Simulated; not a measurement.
**ZnO: one atom moved along a line**

These are results of DFT PBE+D3(BJ), scalar-relativistic, plane waves, PAW, not measurements. The runs took a 420 eV cutoff, a Γ-centred 12×12×6 mesh and Gaussian smearing (0.05 eV). No spin polarisation. Energies are free energies at this smearing, counted from the undisturbed cell; pressure is positive in compression.

The starting cell (relaxed at this level; this form isn't the usual structure):

```
Zn O
1.0
     3.26628    0.00000    0.00000
    -1.63314    2.82868    0.00000
     0.00000    0.00000    6.16885
Zn O
2 2
Direct
  0.00000 0.00000 0.75000
  0.00000 0.00000 0.25000
  0.33333 0.66667 0.25000
  0.66667 0.33333 0.75000
```

Atom 3 (O) is moved by x along the Cartesian unit vector (0.000, -1.000, 0.000); the cell and all other atoms stay fixed.

Task: Over the sampled range (-0.4500 to 0.4500), is the undisturbed cell the lowest point?

Result: Yes, every other sampled point lies higher.

Task: Which end lies higher in energy, -0.4500 or +0.4500?

Result: +0.4500: 3070.0 against 616.9.

Task: Does the gap on the k-mesh survive along the scan?

Result: It is 0.70 eV at the start and stays between 0.53 and 1.03 eV.

The scan:

```
  x (Å)  ΔE (meV/cell)
-0.4500          616.9
-0.3600          451.1
-0.2700          291.5
-0.1800          149.8
-0.0900           43.6
 0.0000            0.0
 0.1800          283.3
 0.2700          759.0
 0.3600         1619.5
 0.4500         3070.0
```

Cost: 10 runs of about 1.2 core-minutes in all, on AMD EPYC 9R45 (Zen 5) (shared hosts).